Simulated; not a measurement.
**InGa3N4: the gap under pressure**

InGa3N4, P3m1, a = 3.264 Å, c = 10.713 Å. The structure is a Materials Project entry; whether it is the stable form wasn't checked. The program: PBEsol, PAW, 420 eV, Γ-centred 12×12×4 mesh on 8 atoms, Gaussian smearing 0.02 eV; no spin polarisation. Cell and atoms are relaxed at each pressure, and no other structure is tried, so the rows at high pressure may lie past a change of phase. The gap is sought over the whole zone. The pressures are the targets, met within 0.02 GPa.

| P (GPa) | gap y (eV) |
| --- | --- |
| -1.0 | ? |
| 0.0 | 0.683 |
| 1.0 | 0.703 |
| 4.0 | 0.760 |
| 12.0 | 0.882 |
| 25.0 | 1.035 |

Fit y = E0 + αP + βP² to the other rows and predict the missing gap.

Least squares on the rows shown. y = 0.6844 + 0.01897 P − 0.0001983 P². So α = 19.0 meV/GPa at zero pressure. With a term in P³ added, the coefficient of P becomes 0.02092, 10 % more, which shows how far this figure hangs on the form. At P = -1.0 the fit asked for gives 0.665 eV. The run gave 0.662 eV, so the fit is 0.003 eV too high, within twice the rms miss on the fitted rows (0.002 eV).

Semilocal functionals give gaps under the measured ones; changes of the gap mostly carry over better.

Timing: 11 of the runs behind this (inputs of 8 atoms) needed 9.8 to 57 s of wall time each (median 19 s), on 2 to 4 threads of Arm Neoverse V1 or Intel Xeon 6975P-C (Granite Rapids). For example: PBEsol cell relaxation, 57 s on 4 threads. The hosts were shared, and the program was a development build.
